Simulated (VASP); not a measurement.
# CdO (Monteponite) (Fm-3m) in VASP: settings compared, part 2 of 2

VASP 6.6.1. The steps go on from the part before.

## Step 4: Single point, PBE0, spin-orbit coupling, no magnetisation

POSCAR

```
CdO
1.0
    0.0000000000      2.3495000000      2.3495000000
    2.3495000000      0.0000000000      2.3495000000
    2.3495000000      2.3495000000      0.0000000000
Cd O
1 1
Direct
    0.0000000000      0.0000000000      0.0000000000
    0.5000000000      0.5000000000      0.5000000000
```

INCAR.step1

```
SYSTEM = CdO
ALGO = Normal
EDIFF = 1E-5
ENCUT = 520
GGA = PE
GGA_COMPAT = .FALSE.
ISIF = 2
ISMEAR = -1
LASPH = .TRUE.
LORBIT = 11
LREAL = .FALSE.
LSORBIT = .TRUE.
LWAVE = .TRUE.
MAGMOM = 0 0 0 0 0 0
NELM = 100
PREC = Accurate
SIGMA = 0.05
```

INCAR.step2

```
SYSTEM = CdO
AEXX = 0.25
ALGO = Normal
EDIFF = 1E-6
ENCUT = 520
GGA = PE
GGA_COMPAT = .FALSE.
ISIF = 2
ISMEAR = -1
ISTART = 1
LASPH = .TRUE.
LCHARG = .TRUE.
LHFCALC = .TRUE.
LORBIT = 11
LREAL = .FALSE.
LSORBIT = .TRUE.
LVHAR = .TRUE.
LWAVE = .FALSE.
MAGMOM = 0 0 0 0 0 0
NELM = 100
PREC = Accurate
PRECFOCK = Fast
SIGMA = 0.05
```

KPOINTS

```
k-points
0
G
  4 4 4
  0 0 0
```

Potentials or basis: VASP PAW PBE potentials, release 64 (Cd, O).

Launch:

```bash
$ cat potpaw_PBE.64/Cd/POTCAR potpaw_PBE.64/O/POTCAR > POTCAR
$ cp INCAR.step1 INCAR
$ mpirun -np 1 vasp_ncl > vasp.out
$ cp INCAR.step2 INCAR
$ mpirun -np 1 vasp_ncl > vasp.out
```

OUTCAR:

```text
SYSTEM = CdO
   AEXX = 0.25
   EDIFF = 1E-6
   ENCUT = 520
   GGA = PE
   ISIF = 2
   ISMEAR = -1
   ISTART = 1
   LASPH = .TRUE.
   LHFCALC = .TRUE.
   LORBIT = 11
   LREAL = .FALSE.
   LSORBIT = .TRUE.
   NELM = 100
   PREC = Accurate
   PRECFOCK = Fast

 ion  position               nearest neighbor table
   1  0.000  0.000  0.000-   2 2.35   2 2.35   2 2.35   2 2.35   2 2.35   2 2.35
   2  0.500  0.500  0.500-   1 2.35   1 2.35   1 2.35   1 2.35   1 2.35   1 2.35

  LATTYP: Found a face centered cubic cell.
 ALAT       =     4.6990000000

  Lattice vectors:

 A1 = (   0.0000000000,   2.3495000000,   2.3495000000)
 A2 = (   2.3495000000,   0.0000000000,   2.3495000000)
 A3 = (   2.3495000000,   2.3495000000,   0.0000000000)

Analysis of symmetry for initial positions (statically):
=====================================================================
 Subroutine PRICEL returns:
 Original cell was already a primitive cell.

 Routine SETGRP: Setting up the symmetry group for a
 face centered cubic supercell.

 Subroutine GETGRP returns: Found 48 space group operations
 (whereof 48 operations were pure point group operations)
 out of a pool of 48 trial point group operations.

The static configuration has the point symmetry O_h .

Analysis of symmetry for dynamics (positions and initial velocities):
=====================================================================
 Subroutine PRICEL returns:
 Original cell was already a primitive cell.

 Routine SETGRP: Setting up the symmetry group for a
 face centered cubic supercell.

 Subroutine GETGRP returns: Found 48 space group operations
 (whereof 48 operations were pure point group operations)
 out of a pool of 48 trial point group operations.

The dynamic configuration has the point symmetry O_h .

Analysis of structural, dynamic, and magnetic symmetry:
[... 413 lines left out ...]
      2.34950      2.34950      2.34950        -0.000000      0.000000      0.000000
 -----------------------------------------------------------------------------------
    total drift:                                0.000000     -0.000000      0.000000

  FREE ENERGIE OF THE ION-ELECTRON SYSTEM (eV)
  ---------------------------------------------------
  free  energy   TOTEN  =       -10.6305212970 eV

  energy  without entropy=      -10.6305212868  energy(sigma->0) =      -10.63052129

 Spin-Orbit-Coupling matrix elements

 Ion:    1  E_soc:     -0.0474332
 l=   1
     0.0000000    -0.0014576    -0.0014576
    -0.0014576     0.0000000    -0.0014576
    -0.0014576    -0.0014576     0.0000000
 l=   2
     0.0000000    -0.0013300     0.0000000    -0.0013300    -0.0051180
    -0.0013300     0.0000000    -0.0038385    -0.0013300    -0.0012795
     0.0000000    -0.0038385     0.0000000    -0.0038385     0.0000000
    -0.0013300    -0.0013300    -0.0038385     0.0000000    -0.0012795
    -0.0051180    -0.0012795     0.0000000    -0.0012795     0.0000000
 l=   3
     0.0000000     0.0000000     0.0000000     0.0000000     0.0000000     0.0000000     0.0000000
     0.0000000     0.0000000     0.0000000     0.0000000     0.0000000     0.0000000     0.0000000
     0.0000000     0.0000000     0.0000000     0.0000000     0.0000000     0.0000000     0.0000000
     0.0000000     0.0000000     0.0000000     0.0000000     0.0000000     0.0000000     0.0000000
     0.0000000     0.0000000     0.0000000     0.0000000     0.0000000     0.0000000     0.0000000
     0.0000000     0.0000000     0.0000000     0.0000000     0.0000000     0.0000000     0.0000000
     0.0000000     0.0000000     0.0000000     0.0000000     0.0000000     0.0000000     0.0000000

 Ion:    2  E_soc:     -0.0004021
 l=   1
     0.0000000    -0.0000670    -0.0000670
    -0.0000670     0.0000000    -0.0000670
    -0.0000670    -0.0000670     0.0000000
 l=   2
     0.0000000     0.0000000     0.0000000     0.0000000     0.0000000
     0.0000000     0.0000000     0.0000000     0.0000000     0.0000000
     0.0000000     0.0000000     0.0000000     0.0000000     0.0000000
     0.0000000     0.0000000     0.0000000     0.0000000     0.0000000
     0.0000000     0.0000000     0.0000000     0.0000000     0.0000000
 l=   3
     0.0000000     0.0000000     0.0000000     0.0000000     0.0000000     0.0000000     0.0000000
     0.0000000     0.0000000     0.0000000     0.0000000     0.0000000     0.0000000     0.0000000
     0.0000000     0.0000000     0.0000000     0.0000000     0.0000000     0.0000000     0.0000000
     0.0000000     0.0000000     0.0000000     0.0000000     0.0000000     0.0000000     0.0000000
     0.0000000     0.0000000     0.0000000     0.0000000     0.0000000     0.0000000     0.0000000
     0.0000000     0.0000000     0.0000000     0.0000000     0.0000000     0.0000000     0.0000000
     0.0000000     0.0000000     0.0000000     0.0000000     0.0000000     0.0000000     0.0000000

 total charge

# of ion       s       p       d       tot
------------------------------------------
    1        0.298   0.250   9.693  10.241
    2        1.567   3.410   0.000   4.977
--------------------------------------------------
tot          1.865   3.660   9.693  15.218

 magnetization (x)

# of ion       s       p       d       tot
------------------------------------------
    1        0.000   0.000   0.000   0.000
    2        0.000   0.000   0.000   0.000
--------------------------------------------------
tot          0.000   0.000   0.000   0.000

 magnetization (y)

# of ion       s       p       d       tot
------------------------------------------
    1        0.000   0.000   0.000   0.000
    2        0.000   0.000   0.000   0.000
--------------------------------------------------
tot          0.000   0.000   0.000   0.000

 magnetization (z)

# of ion       s       p       d       tot
------------------------------------------
    1        0.000   0.000  -0.000  -0.000
    2        0.000   0.000   0.000   0.000
--------------------------------------------------
tot          0.000   0.000  -0.000  -0.000
```

OUTCAR.step1:

```text
SYSTEM = CdO
   EDIFF = 1E-5
   ENCUT = 520
   GGA = PE
   ISIF = 2
   ISMEAR = -1
   LASPH = .TRUE.
   LORBIT = 11
   LREAL = .FALSE.
   LSORBIT = .TRUE.
   NELM = 100
[... 520 lines left out ...]

 magnetization (y)

# of ion       s       p       d       tot
------------------------------------------
    1        0.000  -0.000  -0.000  -0.000
    2        0.000   0.000   0.000   0.000
--------------------------------------------------
tot          0.000   0.000  -0.000   0.000

 magnetization (z)

# of ion       s       p       d       tot
------------------------------------------
    1        0.000   0.000  -0.000   0.000
    2       -0.000  -0.000   0.000  -0.000
--------------------------------------------------
tot         -0.000   0.000  -0.000  -0.000
```

OSZICAR.step1:

```text
N       E                     dE             d eps       ncg     rms          rms(c)
DAV:   1     0.155827031865E+03    0.15583E+03   -0.10026E+04   416   0.142E+03
DAV:   2    -0.191032731949E+01   -0.15774E+03   -0.14940E+03   448   0.389E+02
DAV:   3    -0.948130943959E+01   -0.75710E+01   -0.74897E+01   454   0.942E+01
DAV:   4    -0.952389664880E+01   -0.42587E-01   -0.42568E-01   448   0.699E+00
DAV:   5    -0.952400924873E+01   -0.11260E-03   -0.11260E-03   480   0.345E-01    0.107E+01
DAV:   6    -0.769862004884E+01    0.18254E+01   -0.49006E+00   518   0.468E+01    0.911E+00
DAV:   7    -0.772654756224E+01   -0.27928E-01   -0.11257E+00   424   0.115E+01    0.480E+00
DAV:   8    -0.771350103032E+01    0.13047E-01   -0.15455E-01   424   0.407E+00    0.955E-01
DAV:   9    -0.770276706028E+01    0.10734E-01   -0.21205E-02   500   0.215E+00    0.181E-01
DAV:  10    -0.770297122774E+01   -0.20417E-03   -0.22910E-03   428   0.528E-01    0.809E-02
DAV:  11    -0.770299149451E+01   -0.20267E-04   -0.82222E-05   454   0.923E-02    0.305E-02
DAV:  12    -0.770300759471E+01   -0.16100E-04   -0.31092E-05   436   0.658E-02    0.228E-02
DAV:  13    -0.770300418515E+01    0.34096E-05   -0.82644E-06   326   0.367E-02
   1 F= -.77030042E+01 E0= -.77002797E+01  d E =-.544903E-02  mag=    -0.0000     0.0000    -0.0000
```

What came out:

```
Free energy                                           : -10.6305 eV
Pressure                                              : 1.9 GPa
Valence electrons inside the program's atomic spheres : Cd 10.24; O 4.98
```

Caveat: the k mesh is coarse (spacing up to 0.58 Å⁻¹), so the values aren't converged, least of all with exact exchange; the PAW data sets were made with another functional, which shifts forces and pressure a little.

## Step 5: The runs side by side

| task | level | spin | cell | k mesh | cutoff (eV) | smearing | grid for exact exchange (PRECFOCK) | exchange at q = 0 | mesh quality | gap on the mesh (eV) | pressure (GPa) |
| --- | --- | --- | --- | --- | --- | --- | --- | --- | --- | --- | --- |
| single point | PBE | off | as given | 10 × 10 × 10 | 520 | gaussian 0.014 eV | - | - | not flagged | none | 7.6 |
| relaxation of cell and atoms | PBE0 | off | relaxed | 5 × 5 × 5 | 600 | fermi-dirac 0.05 eV | Normal | truncated | coarse | 1.65 | 0.0 |
| single point | PBE0 | SOC, no magnetisation | as given | 4 × 4 × 4 | 520 | fermi-dirac 0.05 eV | Fast | default | coarse | - | 1.9 |

Alike in all rows: potentials or basis VASP PAW PBE potentials, release 64 (Cd, O).

Caveats: some runs use coarse meshes; the PAW data sets were made with another functional, which shifts forces and pressure a little (some runs); this crystal is a semiconductor, whose small gap the functional closes, so the metal is an error of the method (some runs); an odd mesh through Γ misses points on the zone boundary, where band edges often lie (some runs).

Absolute energies hang on the potentials; compare differences alone.
